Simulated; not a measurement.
# Cd2TeSe: the cost of one run

Program: an electronic-structure code. Level of theory: reference: DFT, PBE, plane waves, PAW. These are calculated values, not measurements.

2 further runs of the same task are left out: 1 for a known fault of the program, 1 that didn't finish. Runs told in other sessions of the task aren't counted.

**1. The structure to begin with**

The structure is tetragonal, space group P-4m2 (No. 115). Conventional cell: a = 4.496 Å, b = 4.496 Å, c = 6.324 Å, α = 90.00°, β = 90.00°, γ = 90.00°. Around Cd (site symmetry 2mm) lie 2 Se at 2.68 Å and 2 Te at 2.81 Å. Around Te (site symmetry -4m2) lie 4 Cd at 2.81 Å. Se (site symmetry -4m2) is surrounded by 4 Cd at 2.68 Å.

Coordinates:

```cif
data_structure
_symmetry_space_group_name_H-M 'P 1'
_symmetry_Int_Tables_number 1
_cell_length_a 4.4956
_cell_length_b 4.4956
_cell_length_c 6.3241
_cell_angle_alpha 90.000
_cell_angle_beta 90.000
_cell_angle_gamma 90.000
_cell_volume 127.82
loop_
_atom_site_label
_atom_site_type_symbol
_atom_site_fract_x
_atom_site_fract_y
_atom_site_fract_z
_atom_site_occupancy
Cd1 Cd 0.50000 0.00000 0.76782 1
Cd2 Cd 0.00000 0.50000 0.23218 1
Te1 Te 0.00000 0.00000 0.50000 1
Se1 Se 0.50000 0.50000 0.00000 1
```

**2. Baseline**

Input file input.yaml:

```yaml
crystal:
  lattice:
    - [4.4956462619, 0.0, 0.0]
    - [0.0, 4.4956462619, 0.0]
    - [0.0, 0.0, 6.3241106306]
  atoms:
    - { symbol: Cd, position: [0.5, 0.0, 0.7678224526] }
    - { symbol: Cd, position: [0.0, 0.5, 0.2321775474] }
    - { symbol: Te, position: [0.0, 0.0, 0.5] }
    - { symbol: Se, position: [0.5, 0.5, 0.0] }
kpoints:
  mp_grid: { grid: [4, 4, 4] }
hamiltonian:
  xc: pbe
scf:
  occupations: { method: fixed }
  n_extra_bands: 5
output:
  forces: true
  stress: true
  eigenvalues: true
```

Command:

```console
$ dft run input.yaml --threads 4 --pin off --max-ram 4608MiB --backend cpu --events-out ev --progress --plain --runs-dir out
```

Q: Estimate wall time and peak memory on 4 threads of Arm Neoverse N1, shared host.

About 3.9 s, with a peak of 0.44 GiB.
